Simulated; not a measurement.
# SiO2 (Cristobalite): relaxation of cell and atoms with PBE

SiO2 (Cristobalite):

```
CELL_PARAMETERS angstrom
4.98200 0.00000 0.00000
0.00000 4.98200 0.00000
0.00000 0.00000 6.96300
ATOMIC_POSITIONS crystal
Si 0.79897 0.20103 0.75000
Si 0.70103 0.70103 0.50000
Si 0.20103 0.79897 0.25000
Si 0.29897 0.29897 0.00000
O 0.10347 0.23989 0.82187
O 0.26011 0.60347 0.07187
O 0.89653 0.76011 0.32187
O 0.73989 0.39653 0.57187
O 0.60347 0.26011 0.92813
O 0.76011 0.89653 0.67813
O 0.39653 0.73989 0.42813
O 0.23989 0.10347 0.17813
```

| Property | Result |
| --- | --- |
| Program | unnamed code |
| Task | relaxation of cell and atoms |
| Functional | PBE |
| Potentials or basis | built-in PAW |
| Cutoff | 420 eV (not typed: the program's choice for these potentials) |
| k mesh | 5 × 5 × 3 |
| Occupations | fermi-dirac, width 0.05 eV |
| Spin | no spin polarisation |
| Target pressure | 20 GPa |
| Target pressure (GPa) | 20 |

- Relaxed volume: 9.91 Å³/atom
- Relaxed cell: a = 4.492 Å, b = 4.492 Å, c = 5.891 Å, α = 90.00°, β = 90.00°, γ = 90.00°
- Space group after relaxing (to 0.05 Å): P4_12_12 (No. 92)
- Energy change on relaxing (the enthalpy is what falls): +191.8 meV/atom
- Ionic steps: 12
- Pressure after relaxing: 20.0 GPa
- Largest force after relaxing: 0.003 eV/Å
- Band gap on the k mesh: 5.96 eV, direct

Forces on the atoms (eV/Å):
```
Si   0.002 -0.002  0.000
Si  -0.002 -0.002  0.000
Si  -0.002  0.002  0.000
Si   0.002  0.002  0.000
O   -0.002 -0.001 -0.002
O    0.001 -0.002 -0.002
O    0.002  0.001 -0.002
O   -0.001  0.002 -0.002
O   -0.002  0.001  0.002
O    0.001  0.002  0.002
O    0.002 -0.001  0.002
O   -0.001 -0.002  0.002
```

Step by step:
```
step  energy change (eV)  largest force (eV/Å)  volume (Å³)
   1              0.0000                0.4092       172.82
   2              0.4561                1.0208       156.33
   3              0.9001                0.9873       139.63
   4              1.5850                0.3173       125.42
   5              2.5589                0.2578       116.75
   6              2.1838                0.0288       119.52
   7              2.1702                0.0026       119.63
   8              2.1725                0.0002       119.62
   9              2.2123                0.0008       119.62
  10              2.3052                0.0088       118.83
  11              2.2980                0.0035       118.89
  12              2.3013                0.0035       118.89
```

Final structure:
```cif
data_structure
_symmetry_space_group_name_H-M 'P 1'
_symmetry_Int_Tables_number 1
_cell_length_a 4.4924
_cell_length_b 4.4924
_cell_length_c 5.8909
_cell_angle_alpha 90.000
_cell_angle_beta 90.000
_cell_angle_gamma 90.000
_cell_volume 118.89
loop_
_atom_site_label
_atom_site_type_symbol
_atom_site_fract_x
_atom_site_fract_y
_atom_site_fract_z
_atom_site_occupancy
Si1 Si 0.84975 0.15025 0.75000 1
Si2 Si 0.65025 0.65025 0.50000 1
Si3 Si 0.15025 0.84975 0.25000 1
Si4 Si 0.34975 0.34975 0.00000 1
O1 O 0.20045 0.21830 0.77116 1
O2 O 0.28170 0.70045 0.02116 1
O3 O 0.79955 0.78170 0.27116 1
O4 O 0.71830 0.29955 0.52116 1
O5 O 0.70045 0.28170 0.97884 1
O6 O 0.78170 0.79955 0.72884 1
O7 O 0.29955 0.71830 0.47884 1
O8 O 0.21830 0.20045 0.22884 1
```

Levels at points of the mesh, in eV from the valence-band top:
```tsv
k point	band 30	band 31	band 32	band 33	band 34	band 35
(0.00, 0.00, 0.00)	-1.04	-1.04	0.00	5.96	8.56	8.74
```

Wall time 24 s on 4 threads of Arm Neoverse V2, with other jobs on the host, peak memory 0.48 GiB.

Caveat: the volume moved by over 15 %; odd divisions of the mesh miss points on the zone boundary, where band edges often lie, so the gap on the mesh can be too wide; the plane-wave basis is chosen anew once the cell has moved, so the energies of steps on either side of that aren't comparable; the pressure holds a Pulay correction of +0.8 GPa for the finite cutoff.
